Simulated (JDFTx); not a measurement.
## TiAs under changes of volume

One of the cells (17.663 Å³/atom); the others are scaled copies at fixed shape and fractional positions:

```
As Ti
1.0
     3.68019    0.00000    0.00000
    -1.84009    3.18714    0.00000
     0.00000    0.00000    6.02367
As Ti
2 2
Direct
  0.33333 0.66667 0.25000
  0.66667 0.33333 0.75000
  0.00000 0.00000 0.00000
  0.00000 0.00000 0.50000
```

The cell is a database's computed one.

- Program: JDFTx 1.7.0 (patched build)
- Functional: PBEsol
- Potentials or basis: PseudoDojo-SR-PBEsol-0.4.1-standard with smoothed tails
- Cutoff: 1143 eV
- Density cutoff: 9143 eV
- k mesh: 8 × 8 × 5
- Occupations: fermi-dirac, width 0.05 eV
- Spin: no spin polarisation

```tsv
volume (Å³/atom)	energy over the lowest point (meV/atom)	pressure (GPa)
16.603	?	?
16.957	0.45	1.6
17.310	0.00	-1.1
17.663	5.17	-3.5
18.017	15.39	-5.7
18.370	30.13	-7.6
18.723	48.93	-9.4
```

Task: What does the run at 16.603 Å³/atom give?

Result: Energy over the lowest point 7.18 meV/atom; pressure 4.6 GPa.

Worked out: A Birch-Murnaghan fit of order 3 (a polynomial in V^(-2/3)) to the other rows has its minimum at 17.16 Å³/atom with B0 = V·E''(V) = 129 GPa and B' = 4.2 at fixed shape and positions, which overstates the stiffness. It gives 7.16 meV/atom at 16.603 Å³/atom, against the run's 7.18, and -dE/dV = 4.6 GPa, against 4.6.

Energies are extrapolated to zero smearing.

Run times: 7 timed runs behind this (PBEsol equation of state; inputs of 4 atoms) needed 2.6 to 3.7 min of wall time each (median 3.3 min), on one thread of Intel Xeon 6975P-C (Granite Rapids). Launch command: `jdftx -c 1 -i TiAs.in -o TiAs.out`. The hosts were shared, so the times are rough.
